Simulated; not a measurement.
What moves the field gradients of CsCa₂Ta₃O₁₀?

Cell of run 1: a Materials Project structure (computed, not necessarily an observed phase), atoms as given.

```cif
data_CsCa2Ta3O10
_symmetry_space_group_name_H-M 'P4/mmm'
_symmetry_Int_Tables_number 123
_cell_length_a 3.9506
_cell_length_b 3.9506
_cell_length_c 15.5136
_cell_angle_alpha 90.000
_cell_angle_beta 90.000
_cell_angle_gamma 90.000
loop_
_atom_site_label
_atom_site_type_symbol
_atom_site_symmetry_multiplicity
_atom_site_Wyckoff_symbol
_atom_site_fract_x
_atom_site_fract_y
_atom_site_fract_z
Cs Cs 1 d 0.5000 0.5000 0.5000
Ca Ca 2 h 0.5000 0.5000 0.8519
Ta4 Ta 1 a 0.0000 0.0000 0.0000
Ta5 Ta 2 g 0.0000 0.0000 0.2754
O7 O 2 g 0.0000 0.0000 0.6086
O9 O 4 i 0.5000 0.0000 0.7512
O13 O 2 f 0.0000 0.5000 0.0000
O15 O 2 g 0.0000 0.0000 0.1270
```

One atom of each set is listed.

All runs are DFT with the program (plane waves and PAW, scalar-relativistic unless spin–orbit coupling is named, Γ-centred meshes, Fermi–Dirac smearing where given) in this cell.

Run 1: PBE, gradients read without the response of the cores, atoms as given; 420 eV, 5×5×2 k-points, smearing 0.02 eV.
Run 2: r2SCAN, gradients read without the response of the cores, atoms as given; 500 eV, 5×5×2 k-points, smearing 0.02 eV.
Run 3: PBE with spin–orbit coupling, gradients read without the response of the cores, atoms as given; 420 eV, 5×5×2 k-points, smearing 0.02 eV.

| run | Cs V_zz (η) | Ta4 V_zz (η) | Ta5 V_zz (η) | O13 V_zz (η) |
| --- | --- | --- | --- | --- |
| 1 | 0.82 (0.00) | -8.85 (0.00) | -7.04 (0.00) | -1.18 (0.41) |

The results of the other runs, out of order. V_zz in 10²¹ V/m²; 4 of the 8 sets of like atoms are followed.

| result | Cs V_zz (η) | Ta4 V_zz (η) | Ta5 V_zz (η) | O13 V_zz (η) |
| --- | --- | --- | --- | --- |
| A | 0.82 (0.00) | -9.14 (0.00) | -7.82 (0.00) | -1.21 (0.48) |
| B | 1.37 (0.00) | -9.12 (0.00) | -5.06 (0.00) | -1.29 (0.57) |

(1) Which result belongs to which run?

## Answers

(1) A is run 3, B is run 2. Taken one at a time, the functional (r2SCAN with its higher cutoff) moves the tensors on these sites by up to 1.98 (largest principal value of the change, on Ta5), spin–orbit coupling by 0.78 (Ta5).

In runs 1, 2, 3 the atoms aren't at the calculated equilibrium (largest force 0.32, 0.96, 0.35 eV/Å). The cell isn't the equilibrium one in run 2 (calculated pressure -5 GPa), and the entry's cell may itself be off.

Run times: 3 timed runs behind this (inputs of 16 atoms) took 7.3 to 66 s of wall time each, on one thread of AMD EPYC 9R45 (Zen 5). Launch command: `dft run input.yaml --threads 1 --pin off --max-ram 3072MiB --backend cpu --events-out ev --progress --plain --runs-dir out`. The hosts were shared, and the program was a development build.
